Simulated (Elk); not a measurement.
**Sb: a sweep of one setting**

```
Sb
1.0
     3.35453    0.00000    0.00000
    -1.67727    2.90511    0.00000
     0.00000    0.00000    5.47016
Sb
2
Cartesian
  0.0000 1.9367 1.3675
  1.6773 0.9684 4.1026
```

Atoms are numbered in the order listed.

The conventional cell has a = 3.355 Å, b = 3.355 Å, c = 5.470 Å, α = 90.00°, β = 90.00°, γ = 120.00°. Sb (atom 1) is surrounded by 12 Sb at 3.35 Å.

Structure from Materials Project entry mp-80 (possibly hypothetical), not relaxed further.

Spin–orbit coupling is left out, though it moves levels of the heavy atoms by tenths of an eV or more.

Sphere radii of the base run: Sb 2.60 bohr.

These are results of DFT, PBE, all-electron APW+lo, Dirac cores, scalar-relativistic bands (Elk 11.2.3 with local patches), not measurements.

Settings: a Γ-centred 11×11×6 k mesh, Fermi–Dirac smearing of 0.0272 eV, R·Kmax = 8 on the mean sphere radius, lmax = 10, no spin polarisation; no run of a second program bears this one out, and levels, gaps and moments can depend on Elk's basis and start. One setting is then changed at a time. Where lmaxapw falls under 7, lmaxo is cut to it too; an energy that falls with a smaller angular cutoff is a truncation error, not a better state.

| lmaxapw | free energy less the base's (meV/atom) | Vzz Sb1 (10²¹ V/m²) | Sb1 1s below the Fermi level (eV) | charge in the sphere of Sb1 (e) | loops | basis size at Γ |
| --- | --- | --- | --- | --- | --- | --- |
| 10 (base) | 0.0 | 0.45 | 30281.12 | 48.875 | 17 | 191 |
| 4 | ? | 0.43 | 30281.11 | 48.876 | 17 | 191 |
| 8 | -0.3 | 0.45 | 30281.12 | 48.875 | 17 | 191 |

Q: What belongs in the row "4", column "free energy less the base's (meV/atom)"?

A: -29.0.

Run times: 3 timed runs behind this (inputs of 2 atoms) took 30 to 95 s of wall time each, on one thread of Arm Neoverse N1 (where recorded). Launch command of the longest: `OMP_NUM_THREADS=1 elk`. Some hosts were shared with other jobs, which can slow a run.
